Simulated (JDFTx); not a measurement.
Crystal: TiPd.

```
Pd Ti
1.0
     3.18000    0.00000    0.00000
     0.00000    3.18000    0.00000
     0.00000    0.00000    3.18000
Pd Ti
1 1
Direct
  0.98753 0.00347 0.00229
  0.51128 0.49984 0.50092
```

The cell isn't the ideal one: atoms moved at random, drawn with an rms of 0.05 Å.

Below is the output of JDFTx 1.7.0 (patched build) for this cell. Logs are shortened: lines on timing, memory, paths and dates and some standing lists are left out, and cuts for length are marked.

```text
*************** JDFTx 1.7.0 (patched build) ***************

Input parsed successfully to the following command list (including defaults):
[... the input with its defaults ...]

---------- Setting up symmetries ----------

Found 48 point-group symmetries of the bravais lattice
Found 1 space-group symmetries with basis
Applied RMS atom displacement 0 bohrs to make symmetries exact.

---------- Initializing the Grid ----------
R =
[      6.00933            0            0  ]
[            0      6.00933            0  ]
[            0            0      6.00933  ]
unit cell volume = 217.009
G =
[    1.04557          0          0  ]
[          0    1.04557          0  ]
[          0          0    1.04557  ]
Minimum fftbox size, Smin = [  52  52  52  ]
Chosen fftbox size, S = [  54  54  54  ]

---------- Initializing tighter grid for wavefunction operations ----------
R =
[      6.00933            0            0  ]
[            0      6.00933            0  ]
[            0            0      6.00933  ]
unit cell volume = 217.009
G =
[    1.04557          0          0  ]
[          0    1.04557          0  ]
[          0          0    1.04557  ]
Minimum fftbox size, Smin = [  36  36  36  ]
Chosen fftbox size, S = [  36  36  36  ]

---------- Exchange Correlation functional ----------
Initalized PBE GGA exchange.
Initalized PBE GGA correlation.

---------- Setting up pseudopotentials ----------
Width of ionic core gaussian charges (only for fluid interactions / plotting) set to 0

Reading pseudopotential file 'pseudo/Pd.upf':
  'Pd' pseudopotential, 'PBE' functional
  Generated using ONCVPSP code by D. R. Hamann
  18 valence electrons, 3 orbitals, 6 projectors, 1001 radial grid points, with lMax = 2
    4S    l: 0   occupation:  2.0   eigenvalue: -3.135885
    4P    l: 1   occupation:  6.0   eigenvalue: -1.881528
    4D    l: 2   occupation: 10.0   eigenvalue: -0.148752
  Core radius for overlap checks: 1.48 bohrs.

[... 50 lines left out ...]
	FillingsUpdate:  mu: +0.622232120  nElectrons: 30.000000
SCF: Cycle:  1   F: -186.596128654688954   dF: +4.098e-02   |Residual|: 1.841e-01   |deigs|: 4.672e-02
	FillingsUpdate:  mu: +0.626112260  nElectrons: 30.000000
SCF: Cycle:  2   F: -186.690251760143980   dF: -9.412e-02   |Residual|: 6.593e-02   |deigs|: 2.630e-02
	FillingsUpdate:  mu: +0.622899835  nElectrons: 30.000000
SCF: Cycle:  3   F: -186.700968636805726   dF: -1.072e-02   |Residual|: 1.495e-02   |deigs|: 7.272e-03
	FillingsUpdate:  mu: +0.622386096  nElectrons: 30.000000
SCF: Cycle:  4   F: -186.701023758946206   dF: -5.512e-05   |Residual|: 6.251e-03   |deigs|: 1.525e-03
	FillingsUpdate:  mu: +0.622088511  nElectrons: 30.000000
SCF: Cycle:  5   F: -186.701090500989466   dF: -6.674e-05   |Residual|: 3.467e-03   |deigs|: 1.293e-03
	FillingsUpdate:  mu: +0.622269567  nElectrons: 30.000000
SCF: Cycle:  6   F: -186.701118172923515   dF: -2.767e-05   |Residual|: 9.657e-04   |deigs|: 4.284e-04
	FillingsUpdate:  mu: +0.622290266  nElectrons: 30.000000
SCF: Cycle:  7   F: -186.701119606865575   dF: -1.434e-06   |Residual|: 5.698e-04   |deigs|: 1.734e-04
	FillingsUpdate:  mu: +0.622266218  nElectrons: 30.000000
SCF: Cycle:  8   F: -186.701120442304443   dF: -8.354e-07   |Residual|: 5.333e-05   |deigs|: 9.222e-05
	FillingsUpdate:  mu: +0.622272206  nElectrons: 30.000000
SCF: Cycle:  9   F: -186.701120471597221   dF: -2.929e-08   |Residual|: 3.672e-05   |deigs|: 9.750e-06
	FillingsUpdate:  mu: +0.622277663  nElectrons: 30.000000
SCF: Cycle: 10   F: -186.701120489412432   dF: -1.782e-08   |Residual|: 1.290e-05   |deigs|: 2.091e-05
	FillingsUpdate:  mu: +0.622278513  nElectrons: 30.000000
SCF: Cycle: 11   F: -186.701120492455715   dF: -3.043e-09   |Residual|: 5.151e-06   |deigs|: 1.054e-05
	FillingsUpdate:  mu: +0.622279212  nElectrons: 30.000000
SCF: Cycle: 12   F: -186.701120493265165   dF: -8.095e-10   |Residual|: 2.120e-06   |deigs|: 1.972e-05
	FillingsUpdate:  mu: +0.622279110  nElectrons: 30.000000
SCF: Cycle: 13   F: -186.701120493443227   dF: -1.781e-10   |Residual|: 1.697e-06   |deigs|: 1.634e-05
SCF: Converged (|Delta E|<1.000000e-09 for 2 iters).

Setting wave functions to eigenvectors of Hamiltonian
Converging empty states (this may take a while): |deigs|: 2.328e-04

# Stress tensor in Cartesian coordinates [Eh/a0^3]:
[  1.36383e-05  1.05372e-06  3.94731e-07  ]
[  1.05372e-06  7.74926e-06 -6.19502e-08  ]
[  3.94731e-07 -6.19502e-08  7.63057e-06  ]

# Ionic positions in lattice coordinates:
ion Pd  -0.012470000000000   0.003469000000000   0.002285000000000 1
ion Ti   0.511277000000000   0.499844000000000   0.500919000000000 1

# Forces in Cartesian coordinates:
force Pd   0.004613060120087  -0.000711612220170  -0.000270609012922 1
force Ti  -0.004618913512674   0.000713505034625   0.000267124600702 1

# Energy components:
   Eewald =     -139.2641776924146484
       EH =       40.8491964882562399
     Eloc =     -137.3159880019957768
      Enl =        1.9481017393397484
      Exc =      -29.8768950463406426
 Exc_core =        8.1772679360371932
       KE =       68.7824550174345148
-------------------------------------
     Etot =     -186.7000395596833187
       TS =        0.0010809337599167
-------------------------------------
        F =     -186.7011204934432271

IonicMinimize: Iter:   0  F: -186.701120493443227  |grad|_K:  2.701e-03
IonicMinimize: None of the convergence criteria satisfied after 0 iterations.

#--- Lowdin population analysis ---
# oxidation-state Pd +0.773
# oxidation-state Ti -0.198

Dumping 'run.eigStats' ...
	eMin: -2.504347 at state 0 ( [ +0.000000 +0.000000 +0.000000 ] spin 0 )
	HOMO: +0.621623 at state 180 ( [ +0.375000 +0.250000 +0.250000 ] spin 0 )
	mu  : +0.622280
	LUMO: +0.622614 at state 82 ( [ +0.125000 -0.250000 +0.000000 ] spin 0 )
	eMax: +1.157065 at state 29 ( [ +0.000000 +0.500000 +0.000000 ] spin 0 )
	HOMO-LUMO gap: +0.000991
	Optical gap  : +0.008621 at state 216 ( [ +0.375000 -0.250000 -0.250000 ] spin 0 )
Done!
```

Task: What input gives this log?

Result: Single point with PBE, no spin polarisation. The files as run (others can give the same):

TiPd.in
```
lattice \
    6.0093290763     0.0000000000     0.0000000000 \
    0.0000000000     6.0093290763     0.0000000000 \
    0.0000000000     0.0000000000     6.0093290763
coords-type Lattice
ion Pd    -0.0124700000     0.0034690000     0.0022850000 1
ion Ti     0.5112770000     0.4998440000     0.5009190000 1

ion-species pseudo/Pd.upf
ion-species pseudo/Ti.upf
elec-cutoff 42 336
elec-ex-corr gga-PBE
kpoint-folding 8 8 8
elec-smearing Fermi 0.0018374661
elec-n-bands 22
electronic-SCF nIterations 100 energyDiffThreshold 1e-09
electronic-minimize nIterations 30 energyDiffThreshold 1e-7
converge-empty-states yes
forces-output-coords Cartesian

dump-name run.$VAR
dump End Ecomponents EigStats BandEigs Kpoints Forces Stress
```

Potentials or basis: PseudoDojo-SR-PBE-0.5-standard with smoothed tails.
Run with:
```bash
$ jdftx -c 1 -i TiPd.in -o TiPd.out
```

Run time: the PBE single point behind this (2 atoms in its input) took 14 min of wall time on one thread of Arm Neoverse V1. The host was shared with other jobs, which can slow a run.
